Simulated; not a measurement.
## Which crystals distort when shaken?

Calculated with a plane-wave PAW code (scalar-relativistic, PAW set soft_2), not measured. The perfect supercell of each relaxed crystal is shaken by about 0.04 Å and relaxed again at fixed cell, without symmetry. A gain in energy shows that the symmetric structure isn't a minimum at this level of theory; gains under about 1 meV an atom are noise of the supercell's mesh, and no gain tests only distortions that fit this supercell.

```csv
crystal,space group,method,atoms in the supercell,energy gained (meV/atom),largest move (Å),notes
Ga2O3,12,PBEsol,40,0.0,0.00,–
CaMoO4,88,PBE,24,0.0,0.00,–
SnO2,136,PBE,48,0.0,0.01,–
ZnO,186,PBE,36,0.0,0.01,–
ZnO,186,PBEsol,36,0.0,0.00,–
HfO2,14,PBEsol,24,0.0,0.00,–
CsEuCl3,99,PBEsol+U (Eu 4 eV),20,11.2,0.58,a
LaFeO3,221,PBEsol+U (Fe 5.3 eV),20,64.0,0.47,a
```

Notes: a, open f or d shells may hold a state above the lowest.

Q: Which of them gain more than 2 meV an atom?

A: CsEuCl3, LaFeO3.

Time and hardware: 37 timed runs behind this took 1.5 s to 3.7 min of wall time each (median 15 s), on 8 threads of various Arm Neoverse and Intel Xeon processors. The hosts were shared, and the program was a development build.
